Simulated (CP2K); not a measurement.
Runs of CP2K 2026.2 on SiO2. It takes space group R32 (No. 155, trigonal). The conventional cell has a = 7.951 Å, b = 7.951 Å, c = 7.850 Å, α = 90.00°, β = 90.00°, γ = 120.00°. Si (site symmetry 2) has 4 O at 1.61 to 1.62 Å as nearest neighbours. O (site symmetry 2) is surrounded by 2 Si at 1.61 Å. Around O (site symmetry 2) lie 2 Si at 1.62 Å. The cell comes from a database or a generator and needn't be the stable form of this composition.

| level | cutoff radius of the dispersion sum (A) | cutoff of the non-local correlation (Ry) | gap on the mesh (eV) | pressure (GPa) | largest force (eV/Å) |
| --- | --- | --- | --- | --- | --- |
| PBE+D3(BJ)+ATM | 20 | - | 6.48 | 2.9 | 0.40 |
| PBE+D3(BJ) | 20 | - | 6.48 | 2.9 | 0.40 |
| PBE+D4 | 20 | - | 6.48 | 2.7 | 0.39 |
| PBE+D3 | 20 | - | 6.48 | 3.2 | 0.42 |
| PBE+D2 | 20 | - | 6.48 | 3.4 | (a) |
| PBE+rVV10 | - | 300 | 6.40 | 3.6 | (b) |
| PBE | - | - | 6.48 | 4.0 | 0.39 |

Alike in all rows: task single point; potentials or basis POTENTIAL_UZH Si GTH-PBE-q4, O GTH-PBE-q6; DZVP-MOLOPT-PBE-GTH basis; no spin polarisation; cell as given; k mesh 4 × 4 × 4; smearing fermi-dirac 0.05 eV.

Question: Fill in the values left out.

Answer: (a) 0.44; (b) 0.43.

Caveats: the basis of atomic orbitals isn't converged, which shifts pressures, moduli and gaps.

A k mesh can miss the band edges.

Run times: 7 timed runs behind this (inputs of 9 atoms) needed 57 s to 2 min of wall time each (median 61 s), on 2 MPI ranks of Intel Xeon Platinum 8259CL (Skylake/Cascade Lake). For example: PBE+D2 single point, 57 s; PBE+D3 single point, 59 s; PBE+D4 single point, 60 s; PBE+D3(BJ) single point, 61 s; PBE single point, 64 s. This isn't a like-for-like benchmark. The hosts were shared, so the times are rough.
